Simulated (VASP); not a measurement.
# TiO₂, self-consistent run: which settings are enough?

TiO₂, sheet, 3 atoms in the cell. AM05; PAW potentials O, Ti_sv (PBE set). VASP 6.6.1.

Wanted: energy within 1 meV/atom.

What the run is for: comparing ways to reach the ground state.

POSCAR:
```
TiO2
1.0
    2.9946624030      0.0000000000      0.0000000000
    1.4973312015      2.5934537167      0.0000000000
    0.0000000000      0.0000000000     17.9352701432
O Ti
2 1
Direct
    0.0000000000      0.0000000000      0.5539515192
    0.6666666667      0.6666666667      0.4460484808
    0.3333333333      0.3333333333      0.5000000000
```

## Way to the ground state

| Way to the ground state | Energy less reference (meV/atom) | Time (s) |
|---|---|---|
| all bands at once from scratch | 0.0 | 234 |
| PBE orbitals, then all bands at once (ALGO All, ISEARCH 1) (time of both runs) | 0.1 | 324 |
| plain run (ALGO Normal) | no result | 236 |
| PBE orbitals, then ALGO Normal (time of both runs) | no result | 283 |
| ALGO Fast | no result | 278 |
| PBE orbitals, then damped steps (TIME 0.2) (time of both runs) | no result | 198 |
| PBE orbitals, then damped steps (TIME 0.5) (time of both runs) | no result | 214 |
| linear mixing | no result | 275 |
| slow linear mixing | no result | 511 |
| more empty bands | crashed | 233 |

VASP's message at the runs that stop: EDDAV: Call to ZHEGV failed. Returncode = 16 2 16.

## Question

For each series: keep the first row unless others stay within half of the tolerance and take at least 30 % less time, and then take the fastest.

## Answer

- Way to the ground state: all bands at once from scratch

## The input

INCAR:
```
SYSTEM = TiO2
ALGO = All
DIPOL = 0.5 0.5 0.500
EDIFF = 1E-6
EFERMI = MIDGAP
ENCUT = 520
GGA = AM
GGA_COMPAT = .False.
IDIPOL = 3
ISEARCH = 1
ISIF = 0
ISMEAR = 0
LASPH = .True.
LCHARG = .False.
LDIPOL = .True.
LREAL = .False.
LWAVE = .False.
NELM = 100
NELMDL = -8
PREC = Accurate
SIGMA = 0.03
```

KPOINTS:
```
k-points
0
Gamma
  7 7 1
```

Commands:
```
cat potpaw_PBE.64/O/POTCAR potpaw_PBE.64/Ti_sv/POTCAR > POTCAR
mpirun -np 1 vasp_std > vasp.out
```

Limits: The sheet's bonds weren't relaxed.

The chosen input took VASP 6.6.1 234 s on 1 core (AMD EPYC 9R14 (Zen 4)), a shared host.
